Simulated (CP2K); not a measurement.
The system is TiAs.

```
As Ti
1.0
     3.68019    0.00000    0.00000
    -1.84009    3.18714    0.00000
     0.00000    0.00000    6.02367
As Ti
2 2
Direct
  0.33333 0.66667 0.25000
  0.66667 0.33333 0.75000
  0.00000 0.00000 0.00000
  0.00000 0.00000 0.50000
```

The cell is a database's computed one.

```yaml
Program: CP2K 2026.2
Task: single point
Functional: PBEsol
Potentials_or_basis: POTENTIAL_UZH As GTH-PBE-q5, Ti GTH-PBE-q12; TZVP-MOLOPT-PBE-GTH basis
Density_cutoff: 6123 eV
k_mesh: 8 × 8 × 5
Occupations: fermi-dirac, width 0.05 eV
Spin: no spin polarisation
```

On this cell: pressure -1.5 GPa; largest force under 0.003 eV/Å; band gap on the k mesh none (metal or under the smearing width).

The same run follows on a disturbed copy (atoms moved at random, drawn with an rms of 0.05 Å):

```
As Ti
1.0
     3.68019    0.00000    0.00000
    -1.84009    3.18714    0.00000
     0.00000    0.00000    6.02367
As Ti
2 2
Direct
  0.34565 0.66954 0.24646
  0.68048 0.34792 0.75320
  0.99126 0.99308 0.99752
  0.00378 0.00674 0.48263
```

**Question.** What changes?

**Answer.** The energy (extrapolated to zero smearing) moves by +21.1 meV/atom; pressure -0.9 GPa; largest force 1.008 eV/Å; band gap on the k mesh none (metal or under the smearing width).

Forces on the atoms (eV/Å):
```
As  -0.449 -0.055 -0.194
As  -0.198 -0.411 -0.663
Ti   0.429  0.488 -0.102
Ti   0.219 -0.023  0.983
```

Stress tensor (GPa, compression positive):
```
-1.92  0.50  0.06
 0.50 -0.78  0.16
 0.06  0.16  0.12
```

Caveats: the potentials were made for another functional, which shifts forces and pressure; the basis of atomic orbitals isn't converged, which shifts pressures, moduli and gaps.

Cost: of two timed runs behind this (PBEsol single point; inputs of 4 atoms), the shorter took 28 s of wall time and the longer 53 s, on 3 MPI ranks of Arm Neoverse V2. Launch command: `OMP_NUM_THREADS=1 mpirun -n 3 cp2k.psmp -i tias_scf.inp -o tias_scf.out`. The hosts were shared with other jobs.
